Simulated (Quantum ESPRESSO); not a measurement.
The system is NiPt.

```
CELL_PARAMETERS angstrom
2.70994 0.00000 0.00000
0.00000 2.70994 0.00000
0.00000 0.00000 3.57832
ATOMIC_POSITIONS crystal
Pt 0.00000 0.00000 0.00000
Ni 0.50000 0.50000 0.50000
```

The cell comes from a database or a generator and needn't be the stable form of this composition.

- Program: Quantum ESPRESSO 7.5
- Task: single point
- Functional: PBEsol
- Potentials or basis: GBRV 1.5 PBEsol
- Cutoff: 612 eV
- Density cutoff: 4898 eV
- k mesh: 10 × 10 × 8
- Occupations: fermi-dirac, width 0.05 eV
- Spin: collinear spin, ferromagnetic start
- Starting moments: [0.0, 1.0] μB

On this cell: pressure -5.9 GPa; largest force under 0.003 eV/Å; net moment 1.13 μB per cell; site moments Pt +0.37; Ni +0.80 μB; band gap on the k mesh none (metal or under the smearing width).

The same run follows on a disturbed copy (atoms moved at random, drawn with an rms of 0.05 Å):

```xyz
2
Lattice="2.7099 0.0000 0.0000 0.0000 2.7099 0.0000 0.0000 0.0000 3.5783" Properties=species:S:1:pos:R:3 pbc="T T T"
Pt   -0.0156    0.0313    0.0355
Ni    1.3395    1.3297    1.8223
```

**Question.** What changes?

**Answer.** The energy (extrapolated to zero smearing) moves by +4.2 meV/atom; pressure -5.7 GPa; largest force 0.297 eV/Å; net moment 1.13 μB per cell; site moments Pt +0.37; Ni +0.80 μB; band gap on the k mesh none (metal or under the smearing width).

Forces on the atoms (eV/Å):
```
Pt   0.000 -0.296 -0.022
Ni   0.000  0.296  0.022
```

Stress tensor (GPa, compression positive):
```
-5.96  0.00  0.00
 0.00 -6.12  0.02
 0.00  0.02 -5.07
```

Of two timed runs behind this (PBEsol single point; inputs of 2 atoms), the shorter took 64 s of wall time and the longer 3.6 min, on 2 MPI ranks of Arm Neoverse V2. Launch command of the longer: `OMP_NUM_THREADS=1 mpirun -n 2 pw.x -nk 2 -in pw.in > pw.out`. The hosts were shared with other jobs, which can slow a run.
